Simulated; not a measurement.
**Mn3InC (Pm-3m): energies of magnetic orders**

An exercise on one series of results from a longer session: the logs are not shown, and one member is left open.

Method: DFT PBE, scalar-relativistic, plane waves, PAW.

## The starting structure

It takes space group Pm-3m (No. 221, cubic). The conventional cell has a = 3.941 Å, b = 3.941 Å, c = 3.941 Å, α = 90.00°, β = 90.00°, γ = 90.00°. Mn (site symmetry 4/mmm) is surrounded by 2 C at 1.97 Å. Around In (site symmetry m-3m) lie 12 Mn at 2.79 Å. C (site symmetry m-3m) has 6 Mn at 1.97 Å as nearest neighbours.

Coordinates:

```cif
data_structure
_symmetry_space_group_name_H-M 'P 1'
_symmetry_Int_Tables_number 1
_cell_length_a 3.9408
_cell_length_b 3.9408
_cell_length_c 3.9408
_cell_angle_alpha 90.000
_cell_angle_beta 90.000
_cell_angle_gamma 90.000
_cell_volume 61.20
loop_
_atom_site_label
_atom_site_type_symbol
_atom_site_fract_x
_atom_site_fract_y
_atom_site_fract_z
_atom_site_occupancy
Mn1 Mn 0.50000 0.00000 0.00000 1
Mn2 Mn 0.00000 0.00000 0.50000 1
Mn3 Mn 0.00000 0.50000 0.00000 1
In1 In 0.50000 0.50000 0.50000 1
C1 C 0.00000 0.00000 0.00000 1
```

This cell comes from an earlier session at PBE: 12.240 Å³/atom at 0.00 GPa, on a 10×10×10 mesh.

The first run:

Contents of input.yaml:

```yaml
crystal:
  lattice:
    - [3.940753285, 0.0, 0.0]
    - [0.0, 3.940753285, 0.0]
    - [0.0, 0.0, 3.940753285]
  atoms:
    - { symbol: Mn, position: [0.5, 0.0, 0.0], spin: 3.5 }
    - { symbol: Mn, position: [0.0, 0.0, 0.5], spin: 3.5 }
    - { symbol: Mn, position: [0.0, 0.5, 0.0], spin: -3.5 }
    - { symbol: In, position: [0.5, 0.5, 0.5] }
    - { symbol: C, position: [0.0, 0.0, 0.0] }
basis:
  ecutwfc: 420
  ecutrho_ratio: 4
kpoints:
  mp_grid: { grid: [10, 10, 10] }
hamiltonian:
  xc: pbe
scf:
  occupations: { method: gaussian, width: 0.05 }
  lower_state_search: "off"
output:
  forces: true
  stress: true
  eigenvalues: true
  populations: true
magnetization:
  spin_polarized: true
```

Started as:

```bash
> dft run input.yaml --threads 2 --pin off --max-ram 5120MiB --backend cpu --events-out ev --progress --plain --runs-dir out
```

Steps of the session up to this table: Ferrimagnetic, in the cell as typed; Ferromagnetic, larger cell; Antiferromagnetic, propagation vector (1/2, 1/2, 1/2); No spin polarisation.

One table of the session follows, with a row left open; its other results are not shown here.

| order | above the lowest (meV/atom) | largest moment (μB) | pressure (GPa) |
| --- | --- | --- | --- |
| ferromagnetic | 0.0 | 1.84 | 0.0 |
| ferrimagnetic, in the cell as typed | 19.3 | 2.14 | -0.7 |
| antiferromagnetic, propagation vector (1/2, 1/2, 1/2) | ? | ? | ? |
| no spin polarisation | 148.2 | 0.00 | -9.8 |

Q: Estimate the row for antiferromagnetic, propagation vector (1/2, 1/2, 1/2) from the others.

As computed: above the lowest (meV/atom): 8.4; largest moment (μB): 1.59; pressure (GPa): -1.8. In the column «above the lowest (meV/atom)» it lies between ferromagnetic (0.0) and ferrimagnetic, in the cell as typed (19.3).

The first row is the run of the earlier session that started with parallel moments (-3509.0315 eV/atom).

To keep in mind: Only these orders were tried, at zero temperature; the one found in experiment may not be among them.

Run times: 5 of the runs behind this (PBE single point; inputs of 5 to 10 atoms) took 2 to 26 s of wall time each (median 16 s), on 2 threads of Intel Xeon 6975P-C (Granite Rapids). The hosts were shared with other jobs. The program was a development build.
